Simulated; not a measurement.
Set up this calculation, as the native input.

- Task: relaxation of cell and atoms
- Functional: r2SCAN
- Potentials or basis: built-in PAW
- Cutoff: 500 eV (not typed: the program's choice for these potentials)
- k mesh: 7 × 7 × 7
- Occupations: fermi-dirac, width 0.05 eV
- Spin: collinear spin, ferromagnetic start
- Starting moments: [0.0, 0.0, 2.0, 2.0, 2.0, 2.0] μB

The system is NbCo2.

```
Nb Co
1.0
     0.00000    3.38700    3.38700
     3.38700    0.00000    3.38700
     3.38700    3.38700    0.00000
Nb Co
2 4
Direct
  0.75000 0.75000 0.75000
  0.50000 0.50000 0.50000
  0.12500 0.62500 0.12500
  0.12500 0.12500 0.62500
  0.62500 0.12500 0.12500
  0.12500 0.12500 0.12500
```

The input as run:

input.yaml

```yaml
crystal:
  lattice:
    - [0.0, 3.387, 3.387]
    - [3.387, 0.0, 3.387]
    - [3.387, 3.387, 0.0]
  atoms:
    - { symbol: Nb, position: [0.75, 0.75, 0.75] }
    - { symbol: Nb, position: [0.5, 0.5, 0.5] }
    - { symbol: Co, position: [0.125, 0.625, 0.125], spin: 2.0 }
    - { symbol: Co, position: [0.125, 0.125, 0.625], spin: 2.0 }
    - { symbol: Co, position: [0.625, 0.125, 0.125], spin: 2.0 }
    - { symbol: Co, position: [0.125, 0.125, 0.125], spin: 2.0 }
hamiltonian:
  xc: r2scan
  pseudopotentials: { kind: paw }
magnetization:
  spin_polarized: true
kpoints:
  mp_grid: { grid: [7, 7, 7] }
scf:
  occupations: { method: fermi_dirac, width: 0.05 }
output:
  forces: true
  stress: true
  eigenvalues: true
  write_density: true
  write_potential: true
  elf: true
  volumetric_format: npy
relax:
  f_tol: 0.01
  max_steps: 40
  cell: { stress_tol: 0.05 }
```

Potentials or basis: built-in PAW.

Launch:

```bash
$ dft run input.yaml --threads 2 --pin off --max-ram 5632MiB --backend cpu --events-out ev --progress --plain --runs-dir out
```

Results of the run:

* Relaxed volume: 12.98 Å³/atom
* Relaxed cell: a = 4.794 Å, b = 4.794 Å, c = 4.794 Å, α = 60.00°, β = 60.00°, γ = 60.00°
* Space group after relaxing (to 0.05 Å): Fd-3m (No. 227)
* Energy gained by relaxing: 0.0 meV/atom
* Ionic steps: 3
* Pressure after relaxing: 0.0 GPa
* Band gap on the k mesh: none (metal or under the smearing width)
* Net moment: 6.68 μB per cell
* Absolute moment: 7.77 μB per cell
* Site moments: Nb +0.28; Co +1.61 μB

Caveat: the magnetic or orbital state may not be the lowest; the plane-wave basis is chosen anew once the cell has moved, so the energies of steps on either side of that aren't comparable; the PAW data sets come from PBE, with cores solved anew for the run's functional, which leaves a small shift of forces and pressure.

It took 62 s on 2 threads of Arm Neoverse V2 (shared host), peak memory 0.72 GiB.
